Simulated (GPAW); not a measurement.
Runs of GPAW 26.7.0 on WSeS. It takes space group P-3m1 (No. 164, trigonal). Conventional cell: a = 3.248 Å, b = 3.248 Å, c = 13.459 Å, α = 90.00°, β = 90.00°, γ = 120.00°. W (site symmetry 3m) has 3 S at 2.42 Å and 3 Se at 2.53 Å as nearest neighbours. Se (site symmetry 3m) is surrounded by 3 W at 2.53 Å. S (site symmetry 3m) has 3 W at 2.42 Å as nearest neighbours. The cell comes from a database or a generator and needn't be the stable form of this composition.

```csv
level,U,gap on the mesh (eV),pressure (GPa),largest force (eV/Å)
PBEsol,-,(a),-2.7,0.11
PBEsol+U,W d U = 6 eV,-,(b),0.22
PBEsol+U,W d U = 3 eV,1.23,-1.7,0.05
PBEsol+U,W d U = 2 eV,1.20,-2.1,0.02
PBEsol+U,W d U = 1 eV,1.18,-2.4,0.07
PBEsol+U,W d U = 4 eV,1.28,-1.3,0.10
```

Alike in all rows: task band structure; potentials or basis PAW data sets generated in the run's folder for this functional, pw; no spin polarisation; cell as given; k mesh 7 × 7 × 2; cutoff (eV) 600; smearing fermi-dirac 0.05 eV.

**Question.** Fill in the values left out.

**Answer.** (a) 1.17; (b) 0.1.

Caveats: spin-orbit coupling is left out, which moves the levels of the heavy elements; this functional lacks dispersion, which binds the layers, so the pressure and a relaxed spacing across them are unreliable; the mesh misses the band edges, which the band path finds closer together (some runs).

A k mesh can miss the band edges, and the runs leave out spin-orbit coupling on Se, W.

Wall time of the runs with 6 atoms in the input: PBEsol+U band structure (5 runs), 4.7 to 5.2 min each; PBEsol band structure, 4.8 min. They ran on one thread of Intel Xeon Platinum 8259CL (Skylake/Cascade Lake). The times give a sense of scale, and aren't a controlled comparison. The hosts were shared with other jobs, which can slow a run.
